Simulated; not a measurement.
CaHCl (P4/nmm) at 3 levels of theory

One geometry, relaxed with PBE; plane waves with PAW potentials, scalar-relativistic. No spin polarisation. Gaps are the least over mesh and band path; pressure is positive in compression, and isn't given for hybrids.

```
Ca H Cl
1.0
     3.75431    0.00000    0.00000
     0.00000    3.75431    0.00000
     0.00000    0.00000    7.58275
Ca H Cl
2 2 2
Direct
  0.50000 0.00000 0.82415
  0.00000 0.50000 0.17585
  0.00000 0.00000 0.00000
  0.50000 0.50000 0.00000
  0.00000 0.50000 0.67191
  0.50000 0.00000 0.32809
```

| level | cutoff (eV) | k mesh | gap (eV) | pressure (GPa) |
| --- | --- | --- | --- | --- |
| PBE | 420 | 6×6×4 | 3.90 | 0.0 |

What comes out on the same cell with r2SCAN, HSE06?

```json
{"level": "r2SCAN", "cutoff (eV)": "500", "k mesh": "6×6×4", "gap (eV)": "4.36", "pressure (GPa)": "-0.8"}
{"level": "HSE06", "cutoff (eV)": "420", "k mesh": "6×6×4", "gap (eV)": "5.10", "pressure (GPa)": "-"}
```

The cell holds layers, chains or molecules and no dispersion correction was added, so their binding is poorly described.

The cell was found by a structure search, and a cell as deposited in COD relaxes into it.

Wall-clock times with 6 atoms in the input, where recorded: PBE single point, 38 s; PBE cell relaxation (4 runs), 13 to 43 s each; r2SCAN single point, 60 s; HSE06 single point, 13 min. They ran on one thread of Arm Neoverse V2. The times give a sense of scale, and aren't a controlled comparison. The hosts were shared, and the program was a development build.
